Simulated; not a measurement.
Here is a calculation.

Contents of input.yaml:

```yaml
crystal:
  lattice:
    - [1.4954021916, 0.8633708579, 5.2541103959]
    - [-1.4954021916, 0.8633708579, 5.2541103959]
    - [0.0, -1.7267417157, 5.2541103959]
  atoms:
    - { symbol: Cr, position: [0.0, 0.0, 0.0], spin: 3.0 }
    - { symbol: Na, position: [0.5, 0.5, 0.5] }
    - { symbol: O, position: [0.73280372, 0.73280372, 0.73280372] }
    - { symbol: O, position: [0.26719628, 0.26719628, 0.26719628] }
hamiltonian:
  xc: pbe
  pseudopotentials: { kind: paw }
magnetization:
  spin_polarized: true
kpoints:
  mp_grid: { grid: [10, 10, 10] }
scf:
  occupations: { method: gaussian, width: 0.028 }
output:
  forces: true
  stress: true
  eigenvalues: true
  write_density: true
  write_potential: true
  elf: true
  volumetric_format: npy
```

Potentials or basis: built-in PAW.

Launch:

```console
$ dft run input.yaml --threads 2 --pin off --max-ram 5632MiB --backend cpu --events-out ev --progress --plain --runs-dir out
```

What does it give for the band gap on the k mesh?

1.33 eV, indirect (least direct gap 1.55 eV).

Predict the site moments.

Cr +2.43; Na +0.00; O +0.03 μB.

What does it give for the largest force?

0.040 eV/Å.

Predict the net moment.

3.00 μB per cell.

Forces on the atoms (eV/Å):
```
Cr   0.000  0.000  0.000
Na   0.000  0.000  0.000
O    0.000  0.000 -0.040
O    0.000  0.000  0.040
```

Caveat: a cell with one magnetic atom can't hold antiferromagnetic order, which such compounds often take. A k mesh can miss the band edges.

Time and hardware: a run of the PBE single point behind this (4 atoms in its input) needed 9.3 s on 2 threads of Arm Neoverse V1, with a peak memory of 0.42 GiB. The host was shared with other jobs. The program was a development build.
